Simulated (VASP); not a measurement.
Input of a VASP 6.6.1 run:

POSCAR

```
TiSi
1.0
    3.7989490000      0.0000000000      0.0000000000
    0.0000000000      1.8066970000      2.1394810000
    0.0000000000     -1.8066970000      2.1394810000
Ti Si
1 1
Direct
    0.0000000000      0.0448360000      0.0448360000
    0.5000000000      0.5566640000      0.5566640000
```

The input INCAR.step1:

```
SYSTEM = TiSi
PREC = Accurate
ENCUT = 520
EDIFF = 1E-7
ISMEAR = -1
SIGMA = 0.05
LREAL = .FALSE.
LASPH = .TRUE.
NELM = 80
ALGO = Normal
ISIF = 2
LWAVE = .FALSE.
LCHARG = .TRUE.
LMAXMIX = 4
GGA = 91
NBANDS = 15
```

Contents of KPOINTS.step1:

```
Automatic mesh
0
G
  7 10 10
  0 0 0
```

Contents of INCAR.step2:

```
SYSTEM = TiSi
PREC = Accurate
ENCUT = 520
EDIFF = 1E-7
ISMEAR = 0
SIGMA = 0.05
LREAL = .FALSE.
LASPH = .TRUE.
NELM = 80
ALGO = Normal
ISIF = 2
LWAVE = .FALSE.
LCHARG = .FALSE.
LMAXMIX = 4
GGA = 91
NBANDS = 15
ICHARG = 11
```

File KPOINTS.step2:

```
path GXSRAZGYX1A1TY,ZT
20
line-mode
reciprocal
 0.0000000000  0.0000000000  0.0000000000  G
 0.0000000000  0.4282763720 -0.4282763720  X

 0.0000000000  0.4282763720 -0.4282763720  X
 0.0000000000  0.0000000000 -0.5000000000  S

 0.0000000000  0.0000000000 -0.5000000000  S
-0.5000000000  0.0000000000 -0.5000000000  R

-0.5000000000  0.0000000000 -0.5000000000  R
-0.5000000000  0.4282763720 -0.4282763720  A

-0.5000000000  0.4282763720 -0.4282763720  A
-0.5000000000  0.0000000000  0.0000000000  Z

-0.5000000000  0.0000000000  0.0000000000  Z
 0.0000000000  0.0000000000  0.0000000000  G

 0.0000000000  0.0000000000  0.0000000000  G
 0.0000000000 -0.5000000000 -0.5000000000  Y

 0.0000000000 -0.5000000000 -0.5000000000  Y
 0.0000000000 -0.4282763720 -0.5717236280  X1

 0.0000000000 -0.4282763720 -0.5717236280  X1
-0.5000000000 -0.4282763720 -0.5717236280  A1

-0.5000000000 -0.4282763720 -0.5717236280  A1
-0.5000000000 -0.5000000000 -0.5000000000  T

-0.5000000000 -0.5000000000 -0.5000000000  T
 0.0000000000 -0.5000000000 -0.5000000000  Y

-0.5000000000  0.0000000000  0.0000000000  Z
-0.5000000000 -0.5000000000 -0.5000000000  T
```

Potentials or basis: VASP PAW PBE potentials, release 64 (Ti_sv, Si).

Command:

```console
$ cat potpaw_PBE.64/Ti_sv/POTCAR potpaw_PBE.64/Si/POTCAR > POTCAR
$ cp INCAR.step1 INCAR
$ cp KPOINTS.step1 KPOINTS
$ mpirun -np 1 vasp_std > vasp.out
$ cp INCAR.step2 INCAR
$ cp KPOINTS.step2 KPOINTS
$ mpirun -np 1 vasp_std > vasp.out
```

Task: What does it give for the band gap along the path?

Result: None (metal or under the smearing width).

Levels at the corners of the path, in eV from the Fermi level:
| point | band 4 | band 5 | band 6 | band 7 | band 8 | band 9 | band 10 | band 11 | band 12 | band 13 |
| --- | --- | --- | --- | --- | --- | --- | --- | --- | --- | --- |
| Γ | -32.52 | -11.60 | -2.30 | -1.56 | -1.05 | 1.64 | 2.37 | 2.83 | 5.14 | 6.02 |
| X | -32.92 | -5.86 | -3.60 | -2.80 | -0.74 | -0.63 | 0.00 | 3.44 | 3.73 | 3.94 |
| X | -32.92 | -5.86 | -3.60 | -2.80 | -0.74 | -0.63 | 0.00 | 3.44 | 3.73 | 3.94 |
| S | -32.54 | -7.56 | -6.20 | -2.77 | -0.84 | 1.74 | 2.30 | 4.20 | 4.93 | 5.39 |
| S | -32.54 | -7.56 | -6.20 | -2.77 | -0.84 | 1.74 | 2.30 | 4.20 | 4.93 | 5.39 |
| R | -32.54 | -7.83 | -4.67 | -2.53 | -1.66 | 1.44 | 1.81 | 1.90 | 3.32 | 5.80 |
| R | -32.54 | -7.83 | -4.67 | -2.53 | -1.66 | 1.44 | 1.81 | 1.90 | 3.32 | 5.80 |
| A | -32.94 | -4.79 | -4.58 | -3.56 | -1.90 | 1.92 | 2.09 | 2.67 | 4.12 | 4.40 |
| A | -32.94 | -4.79 | -4.58 | -3.56 | -1.90 | 1.92 | 2.09 | 2.67 | 4.12 | 4.40 |
| Z | -32.52 | -10.25 | -6.36 | -0.75 | 0.57 | 0.63 | 1.75 | 2.93 | 7.07 | 7.95 |
| Z | -32.52 | -10.25 | -6.36 | -0.75 | 0.57 | 0.63 | 1.75 | 2.93 | 7.07 | 7.95 |
| Γ | -32.52 | -11.60 | -2.30 | -1.56 | -1.05 | 1.64 | 2.37 | 2.83 | 5.14 | 6.02 |
| Γ | -32.52 | -11.60 | -2.30 | -1.56 | -1.05 | 1.64 | 2.37 | 2.83 | 5.14 | 6.02 |
| Y | -32.91 | -5.79 | -3.75 | -1.33 | -1.20 | -0.80 | -0.23 | 2.93 | 3.15 | 4.08 |
| Y | -32.91 | -5.79 | -3.75 | -1.33 | -1.20 | -0.80 | -0.23 | 2.93 | 3.15 | 4.08 |
| X1 | -32.92 | -5.86 | -3.60 | -2.80 | -0.74 | -0.63 | 0.00 | 3.44 | 3.73 | 3.94 |
| X1 | -32.92 | -5.86 | -3.60 | -2.80 | -0.74 | -0.63 | 0.00 | 3.44 | 3.73 | 3.94 |
| A1 | -32.94 | -4.79 | -4.58 | -3.56 | -1.90 | 1.92 | 2.09 | 2.67 | 4.12 | 4.40 |
| A1 | -32.94 | -4.79 | -4.58 | -3.56 | -1.90 | 1.92 | 2.09 | 2.67 | 4.12 | 4.40 |
| T | -32.94 | -4.80 | -3.72 | -3.22 | -3.20 | 2.13 | 2.56 | 2.89 | 4.08 | 4.09 |
| T | -32.94 | -4.80 | -3.72 | -3.22 | -3.20 | 2.13 | 2.56 | 2.89 | 4.08 | 4.09 |
| Y | -32.91 | -5.79 | -3.75 | -1.33 | -1.20 | -0.80 | -0.23 | 2.93 | 3.15 | 4.08 |
| Z | -32.52 | -10.25 | -6.36 | -0.75 | 0.57 | 0.63 | 1.75 | 2.93 | 7.07 | 7.95 |
| T | -32.94 | -4.80 | -3.72 | -3.22 | -3.20 | 2.13 | 2.56 | 2.89 | 4.08 | 4.09 |

Caveat: the log is that of the step along the path at fixed density, whose energy, stress, charges and moments have no meaning.

Time and hardware: the PW91 band structure behind this (2 atoms in its input) needed 65 s of wall time on one MPI rank of Intel Xeon Platinum 8375C (Ice Lake). The host was shared, so the time is rough.
